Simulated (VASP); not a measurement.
A run of VASP 6.6.1 is set up as follows.

File run.py:

```python
from ase import Atoms
from ase.calculators.vasp import Vasp
from ase.dft.bandgap import bandgap

atoms = Atoms(
    ['Hf', 'H', 'H'],
    cell=[[-1.821932133, 1.821932133, 2.2844870707], [1.821932133, -1.821932133, 2.2844870707], [1.821932133, 1.821932133, -2.2844870707]],
    scaled_positions=[[0.0, 0.0, 0.0], [0.25, 0.75, 0.5], [0.75, 0.25, 0.5]],
    pbc=True,
)
calc = Vasp(
    directory='calc',
    xc='pbe',
    pp='PBE',
    setups='recommended',
    prec='Accurate',
    encut=520,
    ediff=1e-06,
    ismear=0,
    sigma=0.05,
    lreal=False,
    lasph=True,
    nelm=100,
    algo='Normal',
    isif=2,
    lwave=False,
    lcharg=False,
    kpts=[11, 11, 11],
    gamma=True,
    nbands=13,
)
atoms.calc = calc

print('energy (eV):', atoms.get_potential_energy())
print('free energy (eV):', atoms.get_potential_energy(force_consistent=True))
print('forces (eV/A):')
print(atoms.get_forces())
print('stress (eV/A^3, Voigt):', atoms.get_stress())
print('Fermi level (eV):', calc.get_fermi_level())
gap, top, bottom = bandgap(calc)
print('band gap (eV):', gap, 'from (spin, k, band)', top, 'to', bottom)
```

Potentials or basis: VASP PAW PBE potentials, release 64 (Hf_pv, H).

Run with:

```bash
$ python run.py
```

(1) Predict the pressure.

(2) What does it give for the band gap on the k mesh?

Answers

(1) -16.5 GPa.

(2) none (metal or under the smearing width).

The PBE single point behind this (3 atoms in its input) took 24 s of wall time on one MPI rank of Intel Xeon 6975P-C (Granite Rapids). The host was shared with other jobs, which can slow a run.
